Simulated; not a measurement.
# Computed properties of ScCuS2 (P3m1)

All numbers come from an electronic-structure code. Calculated for a static, non-magnetic cell.

A 4-atom cell of ScCuS2 started from a crystallographic database, relaxed with r2SCAN. Sc has 6 S at 2.54–2.66 Å; Cu has 4 S at 2.26–2.31 Å; S has 1 Cu at 2.26 Å and 3 Sc at 2.54 Å; S has 3 Cu at 2.31 Å and 3 Sc at 2.66 Å.

Space group P3m1 (No. 156). a = 3.734 Å, b = 3.734 Å, c = 5.998 Å, α = 90.00°, β = 90.00°, γ = 120.00°
```csv
atom,site,symmetry,x,y,z
Sc,1a,3m.,0.0000,0.0000,0.0023
Cu,1b,3m.,0.3333,0.6667,0.4013
S,1b,3m.,0.3333,0.6667,0.7780
S,1c,3m.,0.6667,0.3333,0.2612
```

Relaxed lattice by functional, symmetry kept:
```csv
functional,k mesh,a (Å),c (Å),volume (Å³/atom)
PBE,12×12×4,3.754,6.017,18.36
r2SCAN,12×12×4,3.734,5.998,18.10
PBEsol,12×12×4,3.699,5.908,17.51
LDA,12×12×4,3.662,5.841,16.96
HSE06,6×6×4,3.742,6.073,18.41
```

On this one geometry the levels give:
```csv
level,k mesh,gap (eV),kind,edges,least direct gap (eV),rough cost
LDA,12×12×4,0.77,indirect,Γ → L,1.44,7 core-seconds
PBE,12×12×4,0.85,indirect,Γ → L,1.51,11 core-seconds
r2SCAN,12×12×4,1.08,indirect,Γ → L,1.74,17 core-seconds
HSE06,6×6×4,1.88,indirect,Γ → L,2.68,2.9 core-minutes
DDH-PBE0,6×6×4,1.46,indirect,Γ → L,2.17,4 core-minutes
PBE0,6×6×4,2.56,indirect,Γ → L,3.37,2.9 core-minutes
LC-ωPBE,6×6×4 alone,6.44,indirect,Γ → L,7.34,2 core-minutes
Hartree-Fock,6×6×4,8.82,indirect,Γ → L,10.00,3 core-minutes
```
PBE: smearing of 0.02 eV; the others have fixed occupations.
Wave cutoffs: 420 eV, 500 eV (r2SCAN).
A mesh marked alone had no extra points solved.
Costs come from shared machines and give only the order; PBE's includes the band path.

With HSE06 the valence top lies at Γ and the conduction bottom at L, 1.88 eV higher; the smallest vertical gap, at Γ, is 2.68 eV. With r2SCAN, at Γ the top three valence levels group as 2+1 from the top, spread over 149 meV.

r2SCAN covers 23 % of the step from PBE to HSE06, while HSE06 needs about 10 times r2SCAN's cost (on a coarser mesh). Among these functionals the gap stays indirect.

On the PBEsol cell (a = 3.699 Å, c = 5.908 Å), with PBEsol: The zone-centre optical frequencies run from 107 to 372 cm⁻¹, none imaginary (the rest of the zone wasn't tested). With the long-range field the highest mode reaches 393 cm⁻¹. By the program's warning the force constants, and with them frequencies and ε⁰, aren't converged on this mesh. The electronic dielectric tensor ε∞ is 11.08 along x and y, 10.98 along z. With the ions relaxed, ε⁰ is 23.4 along x and y, 13.7 along z. Born charges, averaged over directions: Sc +4.07, Cu +0.49, S -2.35 to -2.21 e.

The meshes of the hybrids are coarse, so their gaps aren't converged to the digits shown.

The splittings at Γ are without spin-orbit coupling, which regroups them where it is of like size or larger.
